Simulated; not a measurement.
# TaRu: opening a crack plane

TaRu, P4/mmm, a = 3.024 Å, c = 3.390 Å. The structure is a Materials Project entry; whether it is the stable form wasn't checked. The program: PBEsol, PAW, 420 eV, Γ-centred 19×19×6 mesh on 6 atoms, Gaussian smearing 0.15 eV; no spin polarisation. One cut on (001) per cell of 6 atoms is opened rigidly by x, between planes of Ta and Ru that stand 1.69 Å apart; y is the energy per area (9.142 Å², 1 eV/Å² = 16.02 J/m²).

| x (Å) | y (J/m²) |
| --- | --- |
| 0.00 | 0.000 |
| 0.25 | ? |
| 0.50 | 0.999 |
| 1.00 | 2.864 |
| 2.00 | 5.664 |
| 3.00 | 6.762 |
| 6.00 | 7.165 |

Problem. Fit the universal binding curve y = W[1 − (1 + x/l) e^(−x/l)] to the other rows, give the peak stress, and predict the missing value.

Solution. Least squares gives W = 7.27 J/m² and l = 0.720 Å. The stress dy/dx peaks at x = l with W/(e l) = 37.1 GPa, for rigid faces. At x = 0.25: x/l = 0.347, y = 0.349 J/m². The run gave 0.295 J/m², so the fit is 0.054 J/m² too high, within the rms miss on the fitted rows (0.094 J/m²).

Spin–orbit coupling is left out, which can shift energies with elements as heavy as these.

Time and hardware: 9 of the runs behind this (PBEsol single point; inputs of 6 atoms) took 32 to 84 s of wall time each (median 58 s), on 2 threads of Intel Xeon Platinum 8375C (Ice Lake) or Intel Xeon Platinum 8488C (Sapphire Rapids). The hosts were shared, and the program was a development build.
